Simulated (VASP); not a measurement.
**SnSb: equation of state with PBE**

The system is SnSb.

```
CELL_PARAMETERS angstrom
0.00000 3.06500 3.06500
3.06500 0.00000 3.06500
3.06500 3.06500 0.00000
ATOMIC_POSITIONS crystal
Sb 0.50000 0.50000 0.50000
Sn 0.00000 0.00000 0.00000
```

Measurements of this composition are mostly on another form, of space group No. 166.

```
Program                : VASP 6.6.1
Task                   : equation of state
Functional             : PBE
Potentials or basis    : VASP PAW PBE potentials, release 64 (Sb, Sn_d)
Cutoff                 : 520 eV
k mesh                 : 8 × 8 × 8
Occupations            : fermi-dirac, width 0.05 eV
Spin                   : no spin polarisation
Further INCAR settings : ALGO = Normal; EDIFF = 1e-07; NBANDS = 16
```

```yaml
Equilibrium_volume: 29.65 Å³/atom
Bulk_modulus: 50 GPa
Pressure_derivative_of_the_bulk_modulus: 5.1
```

Energy against volume, from the lowest point:
```
volume (Å³/atom)  energy (meV/atom)
          27.066              41.96
          27.642              24.09
          28.217              11.54
          28.793               3.68
          29.369               0.00
          29.945               0.02
          30.521               3.34
```

All runs of the series together: 2.5 min on 1 thread of Intel(R) Xeon(R) Platinum 8488C (Sapphire Rapids), with other jobs on the host.

The run has no spin-orbit coupling, so splittings on Sb are missing. Zero-point motion and thermal expansion aren't in these numbers.
